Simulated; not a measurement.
**ZrNi5: reading a single point**

```
Zr Ni
1.0
     0.00000    3.38583    3.38583
     3.38583    0.00000    3.38583
     3.38583    3.38583    0.00000
Zr Ni
1 5
Direct
  0.00000 0.00000 0.00000
  0.25000 0.25000 0.25000
  0.62500 0.62500 0.62500
  0.12500 0.62500 0.62500
  0.62500 0.62500 0.12500
  0.62500 0.12500 0.62500
```

The numbers come from plane-wave PAW DFT: PBE, spin-orbit coupling, 420 eV, 5×5×5 Γ-centred k points, fermi-dirac occupations (width 0.1 eV). Nothing was relaxed.

No atom carries over 0.3 μB, and the net moment is 0.55 μB a cell; the state need not be the lowest.

**Forces.** The largest is on Ni3 (and as large on other atoms): 0.33 eV/Å, components (-0.19, -0.19, -0.19). It makes 35° with the line to a nearest neighbour, Ni4 at 2.39 Å, pointing towards it.
**Electronic structure.** It is a metal, with about 8.2 states/eV a cell as the mean within 0.25 eV of the Fermi level, mostly Ni d (86 %).
**Charges.** Bader charges in e: Zr +1.58, Ni -0.35 to -0.18. In the mean Zr gives up most and Ni takes most.
**Stress.** The pressure is -4.5 GPa (compression positive), so with the atoms held at these fractions the cell would first shrink.

Origin: a database entry at a rescaled volume. Caveats: the k mesh is coarse if the cell is a metal; the SCF threshold is loose for a stress.

Time and hardware: the run behind this (6 atoms in its input) needed 2.2 min on 2 threads (processor not recorded). The program was a development build.
